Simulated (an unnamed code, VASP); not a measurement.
## Two plane-wave programs on Ca2B

The input INCAR:

```
  PREC = Accurate
  ENCUT = 520
  EDIFF = 1E-6
  ISMEAR = 0
  SIGMA = 0.1
  LREAL = False
  LASPH = True
  NELM = 60
  ALGO = Normal
  ISIF = 2
  LWAVE = False
  LCHARG = True
  GGA = PE
  LELF = True
  LVHAR = True
  NBANDS = 18
```

Contents of KPOINTS:

```
Automatic mesh
0
Gamma
  6 6 6
```

The input POSCAR:

```
Ca2B
1.0
    0.0000000000      3.1580001913      3.1580001913
    3.1580001913      0.0000000000      3.1580001913
    3.1580001913      3.1580001913      0.0000000000
Ca B
2 1
Direct
    0.2500000000      0.2500000000      0.2500000000
    0.7500000000      0.7500000000      0.7500000000
    0.0000000000      0.0000000000      0.0000000000
```

Input for the unnamed code:

```yaml
crystal:
  lattice:
    - [0.0, 3.1580001913, 3.1580001913]
    - [3.1580001913, 0.0, 3.1580001913]
    - [3.1580001913, 3.1580001913, 0.0]
  atoms:
    - { symbol: Ca, position: [0.25, 0.25, 0.25] }
    - { symbol: Ca, position: [0.75, 0.75, 0.75] }
    - { symbol: B, position: [0.0, 0.0, 0.0] }
basis:
  ecutwfc: 420
kpoints:
  mp_grid: { grid: [6, 6, 6] }
hamiltonian:
  xc: pbe
scf:
  occupations: { method: gaussian, width: 0.1 }
output:
  forces: true
  stress: true
  eigenvalues: true
```

Alike in both runs: task single point; functional PBE; k mesh 6 × 6 × 6; occupations gaussian, width 0.1 eV; no spin polarisation.

|  | VASP | unnamed code |
| --- | --- | --- |
| version | VASP 6.6.1 | unnamed code |
| potentials or method | VASP PAW PBE potentials, release 64 (Ca_sv, B) | scalar-relativistic, plane waves, PAW |
| plane-wave cutoff (eV) | 520 | 420 |
| valence electrons in the cell | 23 | 23 |

|  | VASP | unnamed code | unnamed code less VASP |
| --- | --- | --- | --- |
| gap on the k mesh at the Fermi level (eV) | none | none | - |
| pressure (GPa) | 7.6 | 7.4 | -0.15 |

A gap of «none» marks a metal or a gap that the smearing closes.

Time and hardware:

- unnamed code: 1.2 s of wall time on 1 thread (processor not recorded), started by `dft run input.yaml --threads 1 --pin off --max-ram 1331MiB --backend cpu --events-out ev --progress --plain --runs-dir out`.

Each time is that of a single run on a shared host, so it is rough. A run may also have computed things that aren't shown. The unnamed code was a development build. These times show the scale of the cost.
